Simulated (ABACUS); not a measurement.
**AlRh in ABACUS: the effect of basis**

The system is AlRh.

```xyz
2
Lattice="2.9773 0.0000 0.0000 0.0000 2.9773 0.0000 0.0000 0.0000 2.9773" Properties=species:S:1:pos:R:3 pbc="T T T"
Rh    1.4887    1.4887    1.4887
Al    0.0000    0.0000    0.0000
```

The cell comes from a database or a generator and needn't be the stable form of this composition.

Alike in all runs:

```yaml
Program: ABACUS 3.10.1
Task: single point
Functional: PBE
Potentials_or_basis: PseudoDojo NC SR 0.4.1 PBE standard
k_mesh: 6 × 6 × 6
Occupations: fermi-dirac, width 0.05 eV
Spin: no spin polarisation
```

```csv
basis,cutoff,pressure (GPa)
DZP,1361 eV,?
TZDP,1361 eV,5.5
pw,1211 eV,5.0
```

What does the run with basis DZP give?

Pressure 6.1 GPa.

Caveats: the atomic orbitals were generated for these runs and aren't a published set (some runs); the basis of atomic orbitals isn't converged, which shifts pressures, moduli and gaps (some runs).

Cost: 3 timed runs behind this (PBE single point; inputs of 2 atoms) needed 2.7 to 7.4 s of wall time each, on 4 MPI ranks of Intel Xeon 6975P-C (Granite Rapids). Launch command: `OMP_NUM_THREADS=1 mpirun -np 4 abacus > log`. The hosts were shared with other jobs.
